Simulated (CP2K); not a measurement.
# CrSe2 under changes of volume

One of the cells (20.744 Å³/atom); the others are scaled copies at fixed shape and fractional positions:

```
CELL_PARAMETERS angstrom
3.52807 0.00000 0.00000
-1.76403 3.05539 0.00000
0.00000 0.00000 5.77303
ATOMIC_POSITIONS crystal
Se 0.33333 0.66667 0.24715
Se 0.66667 0.33333 0.75285
Cr 0.00000 0.00000 0.00000
```

The cell comes from a database or a generator and needn't be the stable form of this composition.

- Program: CP2K 2026.2
- Functional: PBE
- Potentials or basis: POTENTIAL_UZH Se GTH-PBE-q6, Cr GTH-PBE-q14; TZVP-MOLOPT-PBE-GTH basis
- Density cutoff: 6123 eV
- k mesh: 9 × 9 × 5
- Occupations: fermi-dirac, width 0.05 eV
- Spin: collinear spin, ferromagnetic start
- Starting moments: [0.0, 0.0, 3.0] μB

```tsv
volume (Å³/atom)	energy over the lowest point (meV/atom)	pressure (GPa)	moment (μB per cell)	largest force (eV/Å)
19.499	39.03	7.7	2.24	0.860
19.914	21.88	5.6	2.25	0.641
20.329	10.01	3.7	2.26	0.439
20.744	2.87	1.9	2.27	0.252
21.159	0.00	0.4	2.28	0.080
21.573	?	?	?	?
21.988	5.34	-2.3	2.29	0.227
```

Task: What does the run at 21.573 Å³/atom give?

Result: Energy over the lowest point 0.95 meV/atom; pressure -1.0 GPa; moment 2.29 μB per cell; largest force 0.080 eV/Å.

Worked out: A Birch-Murnaghan fit of order 3 (a polynomial in V^(-2/3)) to the other rows has its minimum at 21.26 Å³/atom with B0 = V·E''(V) = 74 GPa and B' = 4.4 at fixed shape and positions, which overstates the stiffness. It gives 0.95 meV/atom at 21.573 Å³/atom, against the run's 0.95, and -dE/dV = -1.1 GPa, against -1.0. A straight line through the other rows of the moment, of slope 0.0207 μB per Å³/atom, gives 2.28 μB, against the run's 2.29.

Energies are extrapolated to zero smearing.

Caveats: this functional lacks dispersion, which binds the layers, so the pressure and a relaxed spacing across them are unreliable; the basis of atomic orbitals isn't converged, which shifts pressures, moduli and gaps; a cell with one magnetic atom can't hold antiferromagnetic order, which such compounds often take.

Time and hardware: 7 timed runs behind this (PBE single point; inputs of 3 atoms) took 2.4 to 5.3 min of wall time each (median 3.9 min), on one thread of Intel Xeon Platinum 8488C (Sapphire Rapids). Launch command: `OMP_NUM_THREADS=1 cp2k.psmp -i crse2_eos.inp -o crse2_eos.out`. The hosts were shared, so the times are rough.
